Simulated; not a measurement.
The system is EuCo2P2.

```
Eu Co P
1.0
    -1.89076    1.89076    5.43496
     1.89076   -1.89076    5.43496
     1.89076    1.89076   -5.43496
Eu Co P
1 2 2
Direct
  0.00000 0.00000 0.00000
  0.25000 0.75000 0.50000
  0.75000 0.25000 0.50000
  0.35210 0.35210 0.00000
  0.64790 0.64790 0.00000
```

The cell is a database's computed one.

| Quantity | Value |
| --- | --- |
| Program | unnamed code |
| Task | relaxation of cell and atoms |
| Functional | revPBE |
| Potentials or basis | built-in PAW |
| Cutoff | 420 eV (not typed: the program's choice for these potentials) |
| k mesh | 10 × 10 × 10 |
| Occupations | fermi-dirac, width 0.05 eV |
| Spin | collinear spin, ferromagnetic start |
| Starting moments | [7.0, 2.0, 2.0, 0.0, 0.0] μB |

At the start: volume 15.54 Å³/atom.

Where does the relaxation end?

It ends after 6 steps and the volume is 15.88 Å³/atom (+2.2 %); space group I4/mmm (No. 139, to 0.05 Å); moment 7.69 μB per cell.

Step by step:
| step | energy change (eV) | largest force (eV/Å) | volume (Å³) |
| --- | --- | --- | --- |
| 1 | 0.0000 | 0.7100 | 77.72 |
| 2 | -0.0347 | 0.3283 | 78.74 |
| 3 | -0.0440 | 0.0137 | 79.23 |
| 4 | -0.0440 | 0.0015 | 79.46 |
| 5 | -0.0441 | 0.0013 | 79.40 |
| 6 | -0.0451 | 0.0016 | 79.40 |

Final structure:
```cif
data_structure
_symmetry_space_group_name_H-M 'P 1'
_symmetry_Int_Tables_number 1
_cell_length_a 6.1696
_cell_length_b 6.1696
_cell_length_c 6.1696
_cell_angle_alpha 144.336
_cell_angle_beta 144.336
_cell_angle_gamma 51.325
_cell_volume 79.40
loop_
_atom_site_label
_atom_site_type_symbol
_atom_site_fract_x
_atom_site_fract_y
_atom_site_fract_z
_atom_site_occupancy
Eu1 Eu 0.00000 0.00000 0.00000 1
Co1 Co 0.25000 0.75000 0.50000 1
Co2 Co 0.75000 0.25000 0.50000 1
P1 P 0.35513 0.35513 0.00000 1
P2 P 0.64487 0.64487 0.00000 1
```

Caveat: the plane-wave basis is chosen anew once the cell has moved, so the energies of steps on either side of that aren't comparable; without U or exact exchange the f levels are misplaced, which can close gaps and shift moments and volumes; the PAW data sets come from PBE, with cores solved anew for the run's functional, which leaves a small shift of forces and pressure.

Run time: the revPBE cell relaxation behind this (5 atoms in its input) took 94 s of wall time on 2 threads of AMD EPYC 9R14 (Zen 4), with a peak memory of 1.1 GiB. Launch command: `dft run input.yaml --threads 2 --pin off --max-ram 5632MiB --backend cpu --events-out ev --progress --plain --runs-dir out`. The host was shared, so the time is rough. The program was a development build.
